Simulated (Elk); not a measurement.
# Ga in Elk: single point with PBE

Aim: the single point of Ga with PBE.

All numbers are computed with Elk 11.2.3 (patched build); they aren't measurements. Logs are shortened: lines on timing, memory, paths and dates and some standing lists are left out, and cuts for length are marked.

### Step 1. The cell of the first run

The cell holds a slab with vacuum, 5 atoms: a = 2.808 Å, b = 2.985 Å, c = 24.504 Å, α = 90.00°, β = 90.00°, γ = 118.06°.

### Step 2. Single point, PBE (the (1 0 1) slab of Ga, cut from the database cell, not relaxed)

elk.in reads:

```
tasks
  0
  33
  43
  53

xctype
  20

rgkmax
  8.0

gmaxvr
  14.0

lmaxapw
  9

lmaxo
  8

nrmtscf
  1.5

nempty
  8

epspot
  1e-06

epsengy
  1e-05

maxscl
  120

stype
  3

swidth
  0.001837466

tforce
  .true.

plot3d
  0 0 0
  1 0 0
  0 1 0
  0 0 1
  11 11 88

tshift
  .false.

sppath
  './'

avec
  5.30635095795 0.00000000000 0.00000000000
  -2.65317547897 4.97814875409 0.00000000000
  0.00000000000 0.00000000000 46.30550707954

atoms
  1
  'Ga.in'
  5
  0.2840509264 0.5681018529 0.3060747377   0.000 0.000 0.000
  0.5681018529 0.1362037057 0.4030373689   0.000 0.000 0.000
  0.8521527793 0.7043055586 0.5000000000   0.000 0.000 0.000
  0.1362037057 0.2724074115 0.5969626311   0.000 0.000 0.000
  0.4202546322 0.8405092644 0.6939252623   0.000 0.000 0.000

ngridk
  8 8 1
```

Ga.in reads:

```
 'Ga'                                       : spsymb
 'gallium'                                  : spname
  -31.0000                                  : spzn
   127097.2539                              : spmass
  0.359211E-06    2.4000    55.5610    500    : rminsp, rmt, rmaxsp, nrmt
  11                                        : nstsp
   1   0   1   2.00000  T                   : nsp, lsp, ksp, occsp, spcore
   2   0   1   2.00000  T
   2   1   1   2.00000  T
   2   1   2   4.00000  T
   3   0   1   2.00000  T
   3   1   1   2.00000  T
   3   1   2   4.00000  T
   3   2   2   4.00000  F
   3   2   3   6.00000  F
   4   0   1   2.00000  F
   4   1   1   1.00000  F
   1                                        : apword
    0.1500   0  F                           : apwe0, apwdm, apwve
   0                                        : nlx
   4                                        : nlorb
   0   2                                    : lorbl, lorbord
    0.1500   0  F                           : lorbe0, lorbdm, lorbve
    0.1500   1  F
   1   2                                    : lorbl, lorbord
    0.1500   0  F                           : lorbe0, lorbdm, lorbve
    0.1500   1  F
   2   2                                    : lorbl, lorbord
    0.1500   0  F                           : lorbe0, lorbdm, lorbve
    0.1500   1  F
   2   2                                    : lorbl, lorbord
    0.1500   0  F                           : lorbe0, lorbdm, lorbve
   -0.7036   0  T
```

Potentials or basis: APW+lo.

Started as:

```console
$ OMP_NUM_THREADS=8 elk
```

INFO.OUT:

```text
┌─────────────────────────┐
│ Elk code version 11.2.3 │
└─────────────────────────┘

All units are atomic (Hartree, Bohr, etc.)

┌─────────────────────────────────────────────────┐
│ Ground-state run starting from atomic densities │
└─────────────────────────────────────────────────┘

Lattice vectors :
   5.306350958       0.000000000       0.000000000
  -2.653175479       4.978148754       0.000000000
   0.000000000       0.000000000       46.30550708

Reciprocal lattice vectors :
   1.184087777      0.6310764922      -0.000000000
   0.000000000       1.262152984       0.000000000
   0.000000000      -0.000000000      0.1356898068

Unit cell volume      :    1223.197218
Brillouin zone volume :   0.2027884055

Muffin-tin inner radius fraction :   0.1000000000E-01

Nuclei treated as point charges

Species : 1 (Ga)
 parameters loaded from : Ga.in
 name : gallium
 nuclear charge    :   -31.00000000
 electronic charge :    31.00000000
 atomic mass :    127097.2539
 muffin-tin radius :    2.400000000
 number of radial points in muffin-tin :    749
 inner part over the whole radius :   0.9932386014E-02
 number on inner part of muffin-tin    :    535
 approximate nuclear radius :   0.7562051033E-04
 number of mesh points to nuclear radius :    268
 atomic positions (lattice), magnetic fields (Cartesian) :
  1 :   0.28405093 -0.43189815  0.30607474    0.00000000  0.00000000  0.00000000
  2 :  -0.43189815  0.13620371  0.40303737    0.00000000  0.00000000  0.00000000
  3 :  -0.14784722 -0.29569444  0.50000000    0.00000000  0.00000000  0.00000000
  4 :   0.13620371  0.27240741 -0.40303737    0.00000000  0.00000000  0.00000000
  5 :   0.42025463 -0.15949074 -0.30607474    0.00000000  0.00000000  0.00000000

Total number of atoms per unit cell :    5
Total muffin-tin volume :    289.5291790
 ratio of muffin-tin to unit cell volume :   0.2366986898

Spin treatment :
 spin-unpolarised

Number of Bravais lattice symmetries :    8
Number of crystal symmetries         :    4
Crystal has no inversion symmetry
Complex Hermitian eigensolver will be used

k-point grid :      8     8     1
k-point offset :    0.000000000       0.000000000       0.000000000
k-point set is reduced with full crystal symmetry group
Total number of k-points :       21

Muffin-tin radius times maximum |G+k| :    8.000000000
 using average radius
Maximum |G+k| for APW functions       :    3.333333333
Maximum (1/2)|G+k|²                   :    5.555555556
Maximum |G| for potential and density :    14.00000000
Constant for pseudocharge density :    8
 order of it for each species :   15
 order of it for pair densities of each species (exact exchange by exxq0 0: 17) :   13
Radial integration step length :    1

G-vector grid sizes :     24    27   210
Number of G-vectors :    56735

Maximum angular momentum used for
 APW functions            :    9
 outer part of muffin-tin :    8
 inner part of muffin-tin :    2

Total nuclear charge    :   -155.0000000
Total core charge       :    90.00000000
Total valence charge    :    65.00000000
Total excess charge     :    0.000000000
Total electronic charge :    155.0000000

Effective Wigner radius, rₛ :    1.235071383

Number of empty states         :     40
Total number of valence states :     73
Total number of core states    :     90

Third-order local-orbitals added for an l without core states : T
Total number of local-orbitals :     95

Exchange-correlation functional :     20     0     0
 Perdew-Burke-Ernzerhof, Phys. Rev. Lett. 77, 3865 (1996)
 gradient requirement :    1
 generalised gradient approximation (GGA)
[... 18 lines left out ...]

Energies :
 Fermi                       :    -0.42004556477081E-01
 sum of occupied eigenvalues :     -5615.8990933567
 electron kinetic            :      9908.2930729786
 core electron kinetic       :      9242.0665559918
 Coulomb                     :     -19252.852557546
 Coulomb potential           :     -15003.148917310
 nuclear-nuclear             :      4662.7348354677
 electron-nuclear            :     -32845.405979299
 Madelung                    :     -11751.278098891
 xc potential                :     -521.04324902494
 exchange                    :     -370.61592241291
 correlation                 :     -7.5427453616397
 electron entropic           :    -0.72025729893721E-03
 total energy                :     -9722.7188725993

Density of states at Fermi energy :    70.51539916
 (states/Hartree/unit cell)

Estimated indirect band gap :   0.5345204516E-03
 from k-point 10 to k-point 4
Estimated direct band gap   :   0.8526826014E-02
 at k-point 5

Charges :
 core                        :    90.00000000
 valence                     :    65.00000000
 interstitial                :    7.150817852
 muffin-tins (core leakage)
  species : 1 (Ga)
   atom 1                    :    29.47024984     (  0.7636382621E-03)
   atom 2                    :    29.63665816     (  0.7755827389E-03)
   atom 3                    :    29.63536613     (  0.7757075834E-03)
   atom 4                    :    29.63665816     (  0.7755827389E-03)
   atom 5                    :    29.47024984     (  0.7636382621E-03)
 total in muffin-tins        :    147.8491821
 total calculated charge     :    154.9960980
 total charge                :    155.0000000
 error                       :   0.3902033186E-02

┌─────────────────┐
│ Loop number : 2 │
└─────────────────┘

Energies :
 Fermi                       :    -0.40152328535879E-01
 sum of occupied eigenvalues :     -5615.6221247985
 electron kinetic            :      9908.8273215401
 core electron kinetic       :      9242.2517145140
 Coulomb                     :     -19252.948720400
 Coulomb potential           :     -15006.151697848
 nuclear-nuclear             :      4662.7348354677
 electron-nuclear            :     -32842.592640695
 Madelung                    :     -11749.872871476
 xc potential                :     -518.29774849061
 exchange                    :     -370.62112659591
 correlation                 :     -7.5424669504865
 electron entropic           :    -0.72760583024259E-03
 total energy                :     -9722.2857200124

Density of states at Fermi energy :    71.02814321
 (states/Hartree/unit cell)

Estimated indirect band gap :   0.6773120179E-03
 from k-point 10 to k-point 4
Estimated direct band gap   :   0.8877536116E-02
 at k-point 5

Charges :
 core                        :    90.00000000
 valence                     :    65.00000000
 interstitial                :    7.151833439
 muffin-tins (core leakage)
  species : 1 (Ga)
   atom 1                    :    29.48012606     (  0.7631420014E-03)
   atom 2                    :    29.63167417     (  0.7750965697E-03)
   atom 3                    :    29.62456611     (  0.7752199825E-03)
   atom 4                    :    29.63167417     (  0.7750965697E-03)
   atom 5                    :    29.48012606     (  0.7631420014E-03)
 total in muffin-tins        :    147.8481666
 total calculated charge     :    154.9961006
 total charge                :    155.0000000
 error                       :   0.3899402474E-02

RMS change in Kohn-Sham potential (target) :   0.1979969811     (  0.1000000000E-05)
Absolute change in total energy (target)   :   0.4331525869     (  0.1000000000E-04)

[... 16 loops left out; their totals and residuals stand in TOTENERGY.OUT and RMSDVS.OUT ...]

┌──────────────────┐
│ Loop number : 19 │
└──────────────────┘

Energies :
 Fermi                       :     0.41791578788121E-01
 sum of occupied eigenvalues :     -5605.5767682918
 electron kinetic            :      9913.0565129142
 core electron kinetic       :      9241.4236874839
 Coulomb                     :     -19255.238411798
 Coulomb potential           :     -15026.550201816
 nuclear-nuclear             :      4662.7348354677
 electron-nuclear            :     -32826.590449790
 Madelung                    :     -11741.963310890
 xc potential                :     -492.08307939037
 exchange                    :     -370.87237518400
 correlation                 :     -7.5384008454313
 electron entropic           :    -0.90101528793316E-03
 total energy                :     -9720.5935759281

Density of states at Fermi energy :    88.84049508
 (states/Hartree/unit cell)

Estimated indirect band gap :   0.3938456564E-03
 from k-point 4 to k-point 16
Estimated direct band gap   :   0.1356106335E-01
 at k-point 5

Charges :
 core                        :    90.00000000
 valence                     :    65.00000000
 interstitial                :    7.030093141
 muffin-tins (core leakage)
  species : 1 (Ga)
   atom 1                    :    29.55597275     (  0.7422817163E-03)
   atom 2                    :    29.62194426     (  0.7467604641E-03)
   atom 3                    :    29.61407285     (  0.7461970237E-03)
   atom 4                    :    29.62194426     (  0.7467604641E-03)
   atom 5                    :    29.55597275     (  0.7422817163E-03)
 total in muffin-tins        :    147.9699069
 total calculated charge     :    154.9962351
 total charge                :    155.0000000
 error                       :   0.3764883086E-02

RMS change in Kohn-Sham potential (target) :   0.6240535556E-07 (  0.1000000000E-05)
Absolute change in total energy (target)   :   0.8506787708E-05 (  0.1000000000E-04)

Convergence targets achieved

┌──────────────────┐
│ Loop number : 20 │
└──────────────────┘

Energies :
 Fermi                       :     0.41791575946448E-01
 sum of occupied eigenvalues :     -5605.5767685480
 electron kinetic            :      9913.0565143249
 core electron kinetic       :      9241.4236887764
 Coulomb                     :     -19255.238412848
 Coulomb potential           :     -15026.550196384
 nuclear-nuclear             :      4662.7348354677
 electron-nuclear            :     -32826.590457278
 Madelung                    :     -11741.963314656
 xc potential                :     -492.08308648897
 exchange                    :     -370.87237519389
 correlation                 :     -7.5384008436017
 electron entropic           :    -0.90101533299861E-03
 total energy                :     -9720.5935755758

Density of states at Fermi energy :    88.84049926
 (states/Hartree/unit cell)

Estimated indirect band gap :   0.3938463472E-03
 from k-point 4 to k-point 16
Estimated direct band gap   :   0.1356106184E-01
 at k-point 5

Charges :
 core                        :    90.00000000
 valence                     :    65.00000000
 interstitial                :    7.030093110
 muffin-tins (core leakage)
  species : 1 (Ga)
   atom 1                    :    29.55597272     (  0.7422817175E-03)
   atom 2                    :    29.62194427     (  0.7467604675E-03)
   atom 3                    :    29.61407290     (  0.7461970233E-03)
   atom 4                    :    29.62194427     (  0.7467604675E-03)
   atom 5                    :    29.55597272     (  0.7422817175E-03)
 total in muffin-tins        :    147.9699069
 total calculated charge     :    154.9962351
 total charge                :    155.0000000
 error                       :   0.3764883094E-02

┌──────────────────────────────┐
│ Self-consistent loop stopped │
└──────────────────────────────┘

Warning : core states of species 1 leak from the muffin-tin :   0.7467604675E-03

Wrote STATE.OUT

Warning : forces can be off the total's slope at a low rgkmax or by a GGA

Forces :
 species :    1 (Ga)
  atom :    1
   Hellmann-Feynman          :     0.00000000    0.00627755   -0.10431542
   IBS                       :    -0.00000000   -0.00684968    0.10033219
   total force               :    -0.00000000   -0.00057213   -0.00398323
   total magnitude           :     0.00402410
  atom :    2
   Hellmann-Feynman          :    -0.00000000   -0.02202850   -0.05411365
   IBS                       :     0.00000000    0.02256493    0.05680465
   total force               :     0.00000000    0.00053643    0.00269100
   total magnitude           :     0.00274395
  atom :    3
   Hellmann-Feynman          :     0.00000000    0.00000000    0.00000000
   IBS                       :     0.00000000    0.00000000    0.00000000
   total force               :     0.00000000    0.00000000    0.00000000
   total magnitude           :     0.00000000
  atom :    4
   Hellmann-Feynman          :     0.00000000    0.02202850    0.05411365
   IBS                       :    -0.00000000   -0.02256493   -0.05680465
   total force               :    -0.00000000   -0.00053643   -0.00269100
   total magnitude           :     0.00274395
  atom :    5
   Hellmann-Feynman          :    -0.00000000   -0.00627755    0.10431542
   IBS                       :     0.00000000    0.00684968   -0.10033219
   total force               :     0.00000000    0.00057213    0.00398323
   total magnitude           :     0.00402410
```

Run time: 73 s. Hardware: 8 threads of Arm Neoverse V2, shared host; peak memory 0.63 GiB.

What came out:

* Free energy: -264510.8263 eV
* Largest force: 0.207 eV/Å
* Band gap on the k mesh: none (metal or under the smearing width)
* Work function: 4.13 eV
* Density of states at the Fermi level: 3.26 states/eV per cell

Forces in eV/Å, atoms in the order of the input:
```
Ga   0.000 -0.029 -0.205
Ga   0.000  0.028  0.138
Ga   0.000  0.000  0.000
Ga   0.000 -0.028 -0.138
Ga   0.000  0.029  0.205
```

Caveat: levels beside a vacuum are less certain in this program; with lmaxo under 10 this program's forces and energies of distorted or low-symmetry cells aren't converged; forces at this basis size can be off by some per cent; some core charge leaks from the spheres.
